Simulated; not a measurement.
# Several inputs for Rb2Pb2O3

Cell: a computed structure from the Materials Project (it need not be an observed phase).

```
Rb Pb O
1.0
    -4.38211    4.38211    4.38211
     4.38211   -4.38211    4.38211
     4.38211    4.38211   -4.38211
Rb Pb O
4 4 6
Direct
  0.46836 0.46836 0.46836
  0.03164 0.50000 0.00000
  0.00000 0.03164 0.50000
  0.50000 0.00000 0.03164
  0.00373 0.00373 0.00373
  0.49627 0.50000 0.00000
  0.00000 0.49627 0.50000
  0.50000 0.00000 0.49627
  0.22557 0.97557 0.25000
  0.27443 0.52443 0.75000
  0.97557 0.25000 0.22557
  0.52443 0.75000 0.27443
  0.25000 0.22557 0.97557
  0.75000 0.27443 0.52443
```

Atoms are numbered from 1 in the order listed; like atoms form one site, named after its first atom.

Reference run. Method: Kohn–Sham DFT, PBE, plane waves and PAW, scalar-relativistic, 420 eV cutoff, Γ-centred 4×4×4 k-points, Fermi–Dirac smearing 0.02 eV.

It gives V_zz (10²¹ V/m²) Pb -25.8 (η 0.00), O 9.63 (η 0.08), Rb 2.16 (η 0.00). Each of these runs changes the input as listed (caps on SCF iterations aside):

A. scf.occupations.method: fermi_dirac → gaussian; scf.occupations.width: 0.02 → 0.15
B. kpoints.mp_grid.grid: [4, 4, 4] → [3, 3, 3]; crystal.symmetry: not typed → {detect: false}

Task: Which of these changes matter for the gradients?

Result: 

| run | Pb V_zz (η) | O V_zz (η) | Rb V_zz (η) | largest change of a gradient tensor, all atoms | note |
| --- | --- | --- | --- | --- | --- |
| A | -25.8 (0.00) | 9.63 (0.08) | 2.16 (0.00) | 0.00 | converged |
| B | -25.9 (0.00) | 9.61 (0.08) | 2.16 (0.00) | 0.09 | converged; mesh coarser than the reference's |

Run B moves them most, on Pb (V_zz from -25.8 to -25.9).

In run B the shift comes from kpoints.mp_grid.grid: the other keys steer the path to self-consistency or leave the density as it is.

On the reference run: The largest force is 0.3 eV/Å, so the atoms aren't at the calculated equilibrium and relaxing them would move these values. Spin–orbit coupling is left out, which by the program's warning shifts gradients at and beside heavy atoms such as Pb by some per cent, and by up to a factor of two.

Time and hardware: 3 timed runs behind this (inputs of 14 atoms) needed 14 to 29 s of wall time each, on one thread of Intel Xeon 6975P-C (Granite Rapids). Launch command: `dft run input.yaml --threads 1 --pin off --max-ram 2560MiB --backend cpu --events-out ev --progress --plain --runs-dir out`. The hosts were shared with other jobs. The program was a development build.
